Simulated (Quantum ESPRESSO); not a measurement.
Crystal: ZrS.

```xyz
2
Lattice="0.0000 2.6250 2.6250 2.6250 0.0000 2.6250 2.6250 2.6250 0.0000" Properties=species:S:1:pos:R:3 pbc="T T T"
Zr    0.0000    0.0000    0.0000
S     2.6250    2.6250    2.6250
```

```yaml
Program: Quantum ESPRESSO 7.5
Task: single point
Functional: PBE
Potentials_or_basis: SSSP 1.3 efficiency PBE
Cutoff: 748 eV
Density_cutoff: 5987 eV
k_mesh: 9 × 9 × 9
Occupations: fermi-dirac, width 0.05 eV
Spin: no spin polarisation
```

On this cell: pressure -1.8 GPa; largest force zero by symmetry; band gap on the k mesh none (metal or under the smearing width).

The same run follows on a disturbed copy (atoms moved at random, drawn with an rms of 0.05 Å):

```xyz
2
Lattice="0.0000 2.6250 2.6250 2.6250 0.0000 2.6250 2.6250 2.6250 0.0000" Properties=species:S:1:pos:R:3 pbc="T T T"
Zr    0.0001   -0.0236    0.0543
S     2.5906    2.6158    2.6113
```

Q: What does the disturbed cell give?

A: The energy (extrapolated to zero smearing) moves by +6.8 meV/atom; pressure -1.4 GPa; largest force 0.361 eV/Å; band gap on the k mesh none (metal or under the smearing width).

Forces on the atoms (eV/Å):
```
Zr  -0.154  0.063 -0.320
S    0.154 -0.063  0.320
```

Stress tensor (GPa, compression positive):
```
-1.61  0.03 -0.13
 0.03 -1.84  0.05
-0.13  0.05 -0.81
```

Of two timed runs behind this (PBE single point; inputs of 2 atoms), the shorter took 23 s of wall time and the longer 3.1 min, on one thread of Arm Neoverse V1. Launch command: `OMP_NUM_THREADS=1 pw.x -in pw.in > pw.out`. The hosts were shared, so the times are rough.
